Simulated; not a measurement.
**TlF: 15 steps of 3.0 fs from 500 K**

Method: DFT, PBEsol, all-electron LAPW, scalar-relativistic.

Command: `dft run input.yaml --threads 2 --pin off --max-ram 4096MiB --backend cpu --events-out ev --progress --plain --runs-dir out` The run took 17 min on 2 threads of Arm Neoverse V2, with other jobs on the host, peak memory 0.81 GiB.

```yaml
crystal:
  lattice:
    - [-3.804, 3.804, 6.12]
    - [1.902, -1.902, 3.06]
    - [1.902, 1.902, -3.06]
  atoms:
    - { symbol: Tl, position: [0.0, 0.0, 0.0] }
    - { symbol: Tl, position: [0.5, 0.0, 0.0] }
    - { symbol: F, position: [0.25, 0.5, 0.0] }
    - { symbol: F, position: [0.75, 0.5, 0.0] }
kpoints:
  mp_grid: { grid: [3, 6, 7] }
scf:
  occupations: { method: fermi_dirac, width: 0.08 }
hamiltonian:
  xc: pbesol
  pseudopotentials: { kind: all_electron, lapw: { basis_error: 0.001 } }
output:
  forces: true
  stress: true
md:
  timestep: 3.0
  n_steps: 15
  ensemble: nvt_langevin
  temperature: 500
  initial_velocities: maxwell_boltzmann
  seed: 645842
```

Spin–orbit coupling is left out, though it moves levels of the heavy atoms by tenths of an eV or more.

The geometry is COD entry 1533290, unchecked; take it as a test cell.

Each frame lists Cartesian positions (Å) and forces (eV/Å). Free energies count from the first step, -1106678.0638 eV.

Step 0 (t = 0.0 fs): E = 0.0 meV, T = 375 K

```
Tl    0.0000    0.0000    0.0000     0.000   0.000   0.000
Tl   -1.9020    1.9020    3.0600     0.000   0.000   0.000
F     0.0000    0.0000    3.0600     0.000   0.000   0.000
F    -1.9020    1.9020    6.1200     0.000   0.000   0.000
```

Step 1 (t = 3.0 fs): E = +0.2 meV, T = 376 K

```
Tl   -0.0026   -0.0011   -0.0058    -0.002   0.011  -0.003
Tl   -1.8984    1.9031    3.0656    -0.005  -0.013  -0.010
F    -0.0174    0.0009    3.0669     0.024  -0.005   0.007
F    -1.9004    1.8973    6.1401    -0.017   0.006   0.006
```

Step 2 (t = 6.0 fs): E = +0.9 meV, T = 423 K

```
Tl   -0.0055   -0.0026   -0.0106    -0.003   0.024  -0.004
Tl   -1.8953    1.9049    3.0725    -0.010  -0.027  -0.020
F    -0.0360    0.0010    3.0750     0.049  -0.008   0.013
F    -1.8979    1.8930    6.1600    -0.037   0.011   0.010
```

Step 3 (t = 9.0 fs): E = +2.3 meV, T = 373 K

```
Tl   -0.0080   -0.0036   -0.0154    -0.004   0.037  -0.005
Tl   -1.8923    1.9078    3.0789    -0.013  -0.042  -0.030
F    -0.0549    0.0010    3.0859     0.077  -0.017   0.019
F    -1.8932    1.8869    6.1790    -0.060   0.022   0.017
```

Step 4 (t = 12.0 fs): E = +4.1 meV, T = 305 K

```
Tl   -0.0104   -0.0044   -0.0197    -0.004   0.047  -0.006
Tl   -1.8889    1.9106    3.0843    -0.016  -0.055  -0.040
F    -0.0707    0.0020    3.0934     0.101  -0.028   0.024
F    -1.8874    1.8799    6.1992    -0.081   0.035   0.022
```

Step 5 (t = 15.0 fs): E = +6.1 meV, T = 265 K

```
Tl   -0.0131   -0.0051   -0.0236    -0.004   0.056  -0.006
Tl   -1.8854    1.9130    3.0884    -0.020  -0.065  -0.050
F    -0.0861    0.0033    3.0996     0.120  -0.040   0.028
F    -1.8857    1.8726    6.2187    -0.096   0.050   0.028
```

Step 6 (t = 18.0 fs): E = +7.9 meV, T = 329 K

```
Tl   -0.0155   -0.0045   -0.0275    -0.007   0.059  -0.007
Tl   -1.8813    1.9155    3.0916    -0.026  -0.071  -0.059
F    -0.1021    0.0040    3.1076     0.137  -0.053   0.033
F    -1.8883    1.8648    6.2386    -0.104   0.065   0.033
```

Step 7 (t = 21.0 fs): E = +9.0 meV, T = 342 K

```
Tl   -0.0184   -0.0037   -0.0308    -0.009   0.061  -0.009
Tl   -1.8772    1.9174    3.0947    -0.034  -0.075  -0.070
F    -0.1170    0.0048    3.1182     0.148  -0.063   0.040
F    -1.8953    1.8585    6.2625    -0.105   0.077   0.038
```

Step 8 (t = 24.0 fs): E = +9.3 meV, T = 317 K

```
Tl   -0.0214   -0.0030   -0.0343    -0.011   0.063  -0.009
Tl   -1.8744    1.9186    3.0980    -0.041  -0.078  -0.082
F    -0.1282    0.0065    3.1295     0.157  -0.070   0.049
F    -1.9010    1.8540    6.2901    -0.105   0.085   0.042
```

Step 9 (t = 27.0 fs): E = +9.6 meV, T = 238 K

```
Tl   -0.0227   -0.0021   -0.0372    -0.013   0.063  -0.009
Tl   -1.8720    1.9188    3.1014    -0.045  -0.079  -0.093
F    -0.1372    0.0061    3.1404     0.165  -0.074   0.058
F    -1.9031    1.8486    6.3170    -0.107   0.090   0.043
```

Step 10 (t = 30.0 fs): E = +10.4 meV, T = 193 K

```
Tl   -0.0236   -0.0013   -0.0381    -0.014   0.061  -0.007
Tl   -1.8695    1.9186    3.1041    -0.049  -0.077  -0.102
F    -0.1455    0.0065    3.1498     0.177  -0.079   0.066
F    -1.9018    1.8432    6.3417    -0.113   0.095   0.043
```

Step 11 (t = 33.0 fs): E = +11.4 meV, T = 241 K

```
Tl   -0.0247   -0.0003   -0.0380    -0.014   0.062  -0.003
Tl   -1.8667    1.9190    3.1070    -0.053  -0.073  -0.111
F    -0.1515    0.0123    3.1553     0.188  -0.088   0.073
F    -1.8982    1.8417    6.3675    -0.122   0.099   0.041
```

Step 12 (t = 36.0 fs): E = +12.3 meV, T = 179 K

```
Tl   -0.0257   -0.0003   -0.0373    -0.013   0.067   0.004
Tl   -1.8634    1.9196    3.1106    -0.056  -0.071  -0.119
F    -0.1555    0.0164    3.1559     0.195  -0.084   0.082
F    -1.8956    1.8439    6.3927    -0.127   0.088   0.033
```

Step 13 (t = 39.0 fs): E = +13.6 meV, T = 183 K

```
Tl   -0.0263   -0.0012   -0.0372    -0.012   0.072   0.013
Tl   -1.8591    1.9204    3.1132    -0.059  -0.071  -0.125
F    -0.1604    0.0174    3.1529     0.202  -0.071   0.092
F    -1.8945    1.8468    6.4151    -0.131   0.070   0.020
```

Step 14 (t = 42.0 fs):

```
Tl   -0.0271   -0.0018   -0.0367
Tl   -1.8542    1.9225    3.1151
F    -0.1677    0.0159    3.1475
F    -1.8953    1.8462    6.4379
```

Step 15 (t = 45.0 fs): E = +17.7 meV, T = 160 K

```
Tl   -0.0282   -0.0014   -0.0352    -0.017   0.080   0.037
Tl   -1.8504    1.9251    3.1163    -0.063  -0.079  -0.137
F    -0.1729    0.0111    3.1401     0.209  -0.035   0.112
F    -1.8984    1.8451    6.4599    -0.129   0.034  -0.012
```

Problem. Give the energy and forces of step 14.

Solution. E = +15.9 meV, T = 236 K
```
Tl   -0.0271   -0.0018   -0.0367    -0.014   0.077   0.025
Tl   -1.8542    1.9225    3.1151    -0.062  -0.074  -0.132
F    -0.1677    0.0159    3.1475     0.208  -0.058   0.101
F    -1.8953    1.8462    6.4379    -0.132   0.055   0.006
```

Problem. What is the mean temperature over the last 8 frames?

Solution. 218 K; so short a run of so small a cell isn't equilibrated.
